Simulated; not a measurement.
## Elastic constants of Al₂Ru: input and output

Method: DFT PBEsol, scalar-relativistic, plane waves, PAW.

Launched with:
```bash
dft run input.yaml --threads 1 --pin off --max-ram 3072MiB --backend cpu --events-out ev --progress --plain --runs-dir out
```

Input (bare energies are in eV):
```yaml
crystal:
  lattice:
    - [-1.5623910879, 1.5623910879, 4.2062690249]
    - [1.5623910879, -1.5623910879, 4.2062690249]
    - [1.5623910879, 1.5623910879, -4.2062690249]
  atoms:
    - { symbol: Al, position: [0.6589339485, 0.6589339485, 0.0] }
    - { symbol: Al, position: [0.3410660515, 0.3410660515, 0.0] }
    - { symbol: Ru, position: [0.0, 0.0, 0.0] }
basis:
  ecutwfc: 420
kpoints:
  mp_grid: { grid: [18, 18, 18] }
hamiltonian:
  xc: pbesol
scf:
  occupations: { method: fermi_dirac, width: 0.15 }
output:
  forces: true
  stress: true
  eigenvalues: true
elastic:
  mode: clamped_ion
  amplitude: 0.005
  stencil: two_point
```

From the output:
```
--- Elastic constants: 4 strain directions × 2 members + reference (group order 16) ---
  dense FFT box of the reference and of every strained cell: 32×32×32
  strains applied: 11, 33, 23, 12; error gains: componentwise 1.00 (the most a stress slope's error grows in a printed constant), spectral 1.41 (1 for all six strains in a standard setting)
  C = ∂σ_k/∂η_j (tension-positive GPa; Voigt order 11 22 33 23 13 12):
       293.488    127.359    114.054      0.000     -0.000     -0.000
       127.359    293.488    114.054      0.000     -0.000     -0.000
       114.057    114.057    339.019      0.000     -0.000     -0.000
         0.000     -0.000     -0.000    168.271      0.000      0.000
         0.000     -0.000     -0.000     -0.000    168.271      0.000
        -0.000      0.000      0.000      0.000     -0.000    130.858
  reference stress σ⁰ (GPa):     -0.001     -0.001     -0.001      0.000     -0.000     -0.000
  C* (energy form; C + prestress term) asymmetry max|C*_kj − C*_jk| = 3.131e-3 GPa — a small one proves nothing (zero by symmetry where the batch's group is 432, −43m or m−3m); a large one is finite-difference/SCF noise where every solve ...
  moduli (Voigt/Reuss/Hill, GPa): K = 181.88/181.52/181.70   G = 131.52/122.19/126.85   E = 308.71   ν = 0.217
  mechanically stable: yes (min eigenvalue of sym C = 130.86 GPa)
  strain η (Voigt 11):  stress-route row diagonal C_11 = 293.49 GPa, energy-path curvature d²(F+E_count+ΔE)/dδ²/Ω₀ = 293.46 GPa
         δ    σ_11 (GPa) F (eV) n_scf n_hpsi n_pw
    -5.000e-3      -1.4987       -6867.5875335       8  250695    824
     5.000e-3       1.4362       -6867.5875606       7  222179    850
  strain η (Voigt 33):  stress-route row diagonal C_33 = 339.02 GPa, energy-path curvature d²(F+E_count+ΔE)/dδ²/Ω₀ = 338.98 GPa
         δ    σ_33 (GPa) F (eV) n_scf n_hpsi n_pw
    -5.000e-3      -1.7294       -6867.5873862       9  146165    842
     5.000e-3       1.6608       -6867.5874150       6  118846    858
  strain η (Voigt 23):  stress-route row diagonal C_44 = 168.27 GPa, energy-path curvature d²(F+E_count+ΔE)/dδ²/Ω₀ = 168.28 GPa
         δ    σ_23 (GPa) F (eV) n_scf n_hpsi n_pw
    -5.000e-3      -0.8414       -6867.5879464       7  413107    840
     5.000e-3       0.8414       -6867.5879464       6  365363    840
  strain η (Voigt 12):  stress-route row diagonal C_66 = 130.86 GPa, energy-path curvature d²(F+E_count+ΔE)/dδ²/Ω₀ = 130.86 GPa
         δ    σ_12 (GPa) F (eV) n_scf n_hpsi n_pw
    -5.000e-3      -0.6543       -6867.5880675       8  248089    834
     5.000e-3       0.6543       -6867.5880675       6  204418    834
```

It took 5.4 min on 1 thread of Arm Neoverse V1, on a shared host, peak memory 1.1 GiB.

In a metal, frequencies and elastic constants depend on the k mesh and the smearing, soft modes and shear constants most.

Clamped-ion constants are upper bounds: once the atoms relax, a strain can turn out softer or unstable.